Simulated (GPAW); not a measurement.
Set up this calculation in GPAW 26.7.0, as an ASE script.

```
Task                : relaxation of cell and atoms
Functional          : BLYP
Potentials or basis : PAW data sets generated in the run's folder for this functional
Cutoff              : 800 eV
Basis               : pw
k mesh              : 10 × 10 × 8
Occupations         : fermi-dirac, width 0.05 eV
Spin                : no spin polarisation
Eigensolver         : davidson
Maxiter             : 150
Optimizer           : FIRE
Fmax                : 0.02 eV/Å
Max steps           : 40
Convergence         : density=1e-05 forces=0.0001
```

The structure of TiO lies in TiO.xyz:

```xyz
2
Lattice="3.0310000000 0.0000000000 0.0000000000 -1.5155000000 2.6249229989 0.0000000000 0.0000000000 0.0000000000 3.2377000000" Properties=species:S:1:pos:R:3 pbc="T T T"
Ti     1.5155000002      0.8749743329      0.0000000000
O      0.0000000000      0.0000000000      1.6188500000
```

One way to write it, as run:

run.py

```python
from ase.filters import FrechetCellFilter
from ase.io import read, write
from ase.optimize import FIRE
from gpaw import GPAW, PW, setup_paths

setup_paths.insert(0, '.')

atoms = read('TiO.xyz')

calc = GPAW(mode=PW(800),
            xc='BLYP',
            kpts={'size': (10, 10, 8), 'gamma': True},
            occupations={'name': 'fermi-dirac', 'width': 0.05},
            nbands=19,
            convergence={'density': 1e-05, 'forces': 0.0001},
            eigensolver='davidson',
            maxiter=150,
            txt='gpaw.txt')
atoms.calc = calc
opt = FIRE(FrechetCellFilter(atoms), trajectory='relax.traj', logfile='-')
done = opt.run(fmax=0.02, steps=40)
calc.write('gs.gpw')
write('result.traj', atoms)
print('Converged:', done)
print('Cell:', atoms.cell.cellpar().round(4))
print('Volume:', round(atoms.get_volume(), 4))
print(atoms.get_scaled_positions().round(5))
```

Potentials or basis: PAW data sets generated in the run's folder for this functional, pw.

Run with:

```sh
$ gpaw-setup -f BLYP O Ti
$ OMP_NUM_THREADS=1 python run.py
```

It gave:

```yaml
Relaxed_volume: 10.13 Å³/atom
Relaxed_cell: a = 2.859 Å, b = 2.859 Å, c = 2.863 Å, α = 90.00°, β = 90.00°, γ = 120.00°
Space_group_after_relaxing_to_0.05_Å: P-6m2 (No. 187)
Energy_gained_by_relaxing: 358.2 meV/atom
Ionic_steps: 24
Pressure_after_relaxing: 0.1 GPa
Band_gap_on_the_k_mesh: none (metal or under the smearing width)
```

Caveat: the real-space grid changes only in steps as the cell moves; the volume moved by over 15 % at a fixed basis, so the end points are rough; the volume moved by -21 % from the deposited cell, more than functionals usually miss; semilocal functionals often make such compounds metallic where correlation or magnetic order opens a gap, which also shifts bond lengths.

It took 5.2 min on 1 thread of Arm Neoverse V2, with other jobs on the host, peak memory 0.37 GiB.
